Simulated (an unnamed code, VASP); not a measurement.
**One calculation of Al2Ru, two programs**

INCAR

```
ALGO = Normal
EDIFF = 1E-7
ENCUT = 520
GGA = PE
ISIF = 2
ISMEAR = -1
LASPH = T
LCHARG = F
LREAL = F
LWAVE = F
NBANDS = 17
NELM = 60
PREC = Accurate
SIGMA = 0.05
```

File KPOINTS:

```
k-points
0
Gamma
  12 12 12
```

The input POSCAR:

```
Al2Ru
1.0
   -1.5604216200      1.5604216200      4.2218055900
    1.5604216200     -1.5604216200      4.2218055900
    1.5604216200      1.5604216200     -4.2218055900
Ru Al
1 2
Direct
    0.0000000000      0.0000000000      0.0000000000
    0.3407978100      0.3407978100      0.0000000000
    0.6592021900      0.6592021900      0.0000000000
```

The input input.yaml:

```yaml
crystal:
  lattice:
    - [-1.56042162, 1.56042162, 4.22180559]
    - [1.56042162, -1.56042162, 4.22180559]
    - [1.56042162, 1.56042162, -4.22180559]
  atoms:
    - { symbol: Ru, position: [0.0, 0.0, 0.0] }
    - { symbol: Al, position: [0.34079781, 0.34079781, 0.0] }
    - { symbol: Al, position: [0.65920219, 0.65920219, 0.0] }
hamiltonian:
  xc: pbe
  pseudopotentials: { kind: paw }
kpoints:
  mp_grid: { grid: [12, 12, 12] }
scf:
  occupations: { method: fermi_dirac, width: 0.05 }
output:
  forces: true
  stress: true
  eigenvalues: true
```

The cell comes from a database or a generator and needn't be the stable form of this composition.

Alike in both runs: task single point; functional PBE; k mesh 12 × 12 × 12; occupations fermi-dirac, width 0.05 eV; no spin polarisation.

|  | VASP | unnamed code |
| --- | --- | --- |
| version | VASP 6.6.1 | unnamed code |
| potentials or method | VASP PAW PBE potentials, release 64 (Ru_pv, Al) | unnamed-code PAW |
| plane-wave cutoff (eV) | 520 | 420 |
| valence electrons in the cell | 20 | 22 |

The unnamed code gave:

- gap on the k mesh at the Fermi level (eV): none
- pressure (GPa): 4.0
- largest component of the traceless stress (GPa): 0.59
- rms of the force components (eV/Å): 0.025

Question: Which values does VASP return?

Answer: gap on the k mesh at the Fermi level (eV): none; pressure (GPa): 3.9; largest component of the traceless stress (GPa): 0.60; rms of the force components (eV/Å): 0.026.

Atom by atom the forces differ by 0.001 eV/Å (rms over components). A gap of «none» marks a metal or a gap that the smearing closes. The two sets of potentials don't hold the same shells in valence.

How long it took:

|  | VASP | unnamed code |
| --- | --- | --- |
| wall time | not given | 5.8 s |
| run on | 1 core | 2 threads |
| processor | Intel Xeon Platinum 8375C (Ice Lake) | Intel Xeon at 2.7 GHz |
| launch command | `mpirun -np 1 vasp_std > vasp.out` | `dft run input.yaml --threads 2 --pin off --max-ram 5120MiB --backend cpu --events-out ev --progress --plain --runs-dir out` |

Each time is that of a single run on a host shared with other jobs, which can slow it. A time includes anything else that the run computed. The unnamed code was a development build. These times show the scale of the cost.
